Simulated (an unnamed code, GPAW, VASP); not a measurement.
SiC: 3 runs at one level of theory

```xyz
2
Lattice="0.0000 2.1790 2.1790 2.1790 0.0000 2.1790 2.1790 2.1790 0.0000" Properties=species:S:1:pos:R:3 pbc="T T T"
Si    0.0000    0.0000    0.0000
C     3.2685    3.2685    3.2685
```

Alike in all runs: task single point; functional PBE; k mesh 10 × 10 × 10; occupations gaussian, width 0.028 eV; no spin polarisation; no spin-orbit coupling. Pressure is positive in compression and, in plane waves, holds the error of the finite cutoff.

```
                        program and potentials  plane-wave cutoff (eV)  notes  band gap (eV)  pressure (GPa)
    GPAW, GPAW PAW data sets (gpaw-data 1.2.1)                     800      -           1.35            4.51
             VASP, PBE PAW files C, Si, 520 eV                     520      -           1.36            3.21
unnamed code, all-electron LAPW, scalar-relativistic                       -      -           1.36            3.28
```

The band gap spans 1.35 (GPAW, GPAW PAW data sets (gpaw-data 1.2.1)) to 1.36 eV (unnamed code, all-electron LAPW, scalar-relativistic), with all-electron results at 1.36. The pressure spans 3.21 (VASP, PBE PAW files C, Si, 520 eV) to 4.51 GPa (GPAW, GPAW PAW data sets (gpaw-data 1.2.1)), with all-electron results at 3.28. The gap is indirect and read on the mesh alone.

The functional is the same throughout but for its coding, so the spread measures potentials, basis and numerics; runs on potential files found faulty are left out.

The three runs agree almost exactly on the gap of zincblende SiC but less well on the pressure. The gap separates valence states of mainly C 2p character from Si–C antibonding conduction states, and all three treatments describe these valence-region orbitals nearly alike. Pressure is a volume derivative of the total energy, and so responds more strongly to small differences in potential and basis. GPAW stands apart here, probably through its data sets or its residual basis error, while VASP lies close to the all-electron value.

The positive pressure in every run means that PBE would expand this cell, which is close to the experimental one. This fits the functional's usual slight underbinding of covalent solids. The gap is well below the measured one, as expected of Kohn–Sham gaps from a semilocal functional, which lack the derivative discontinuity. Agreement between the codes therefore supports the numerical soundness of the PBE gap, not its use as a quasiparticle or optical gap.

How long it took:

- GPAW: on 1 thread of an Intel Xeon Platinum 8488C (Sapphire Rapids), started by `OMP_NUM_THREADS=1 python run.py`.
- VASP: on 1 core of an Intel Xeon Platinum 8488C (Sapphire Rapids), started by `mpirun -np 1 vasp_std > vasp.out`.
- unnamed code: 11 s of wall time on 1 thread of an Intel Xeon at 2.5 GHz (Skylake/Cascade Lake), started by `dft run input.yaml --threads 1 --pin off --max-ram 3072MiB --backend cpu --events-out ev --progress --plain --runs-dir out`.

Each time is that of a single run on a shared host, so it is rough. A run may also have computed things that aren't shown. The unnamed code was a development build.
